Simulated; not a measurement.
A run of the program:

The input input.yaml:

```yaml
crystal:
  lattice:
    - [1.6008, -6.95295, 0.0]
    - [1.6008, 6.95295, 0.0]
    - [0.0, 0.0, 3.102]
  atoms:
    - { symbol: Al, position: [0.69730655, 0.30326303, 0.24143251] }
    - { symbol: Al, position: [0.30022332, 0.70045526, 0.75080495] }
    - { symbol: B, position: [0.54295574, 0.46963663, 0.25695196] }
    - { symbol: B, position: [0.46236735, 0.53640701, 0.75408976] }
    - { symbol: W, position: [0.07641173, 0.89569594, 0.76144357] }
    - { symbol: W, position: [0.92073531, 0.09454213, 0.23527725] }
hamiltonian:
  xc: blyp
  pseudopotentials: { kind: paw }
kpoints:
  mp_grid: { grid: [9, 9, 9] }
  band_path:
    path:
      - [[0.0, 0.0, 0.0], [0.2632518328, 0.2632518328, 0.0], [0.0, 0.5, 0.0], [0.0, 0.5, 0.5], [0.2632518328, 0.2632518328, 0.5], [0.0, 0.0, 0.5], [0.0, 0.0, 0.0], [-0.5, 0.5, 0.0], [-0.2632518328, 0.7367481672, 0.0], [-0.2632518328, 0.7367481672, 0.5], [-0.5, 0.5, 0.5], [-0.5, 0.5, 0.0]]
      - [[0.0, 0.0, 0.5], [-0.5, 0.5, 0.5]]
    npoints: 14
scf:
  occupations: { method: fermi_dirac, width: 0.05 }
  n_extra_bands: 15
output:
  forces: true
  stress: true
  eigenvalues: true
  fatbands: false
  write_density: true
  write_potential: true
  elf: true
  volumetric_format: npy
```

Potentials or basis: built-in PAW.

The run is started by

```bash
$ dft run input.yaml --threads 2 --pin off --max-ram 5632MiB --backend cpu --events-out ev --progress --plain --runs-dir out
```

Hardware: 2 threads of Intel(R) Xeon(R) Platinum 8259CL CPU @ 2.50GHz (Skylake/Cascade Lake), on a shared host.

**Question.** Estimate the wall time of this run.

**Answer.** It took 77 s on 2 threads of Intel(R) Xeon(R) Platinum 8259CL CPU @ 2.50GHz (Skylake/Cascade Lake) (shared host), peak memory 0.95 GiB. Counts: scf iterations 6, plane waves 1337, k points 365, bands 35.
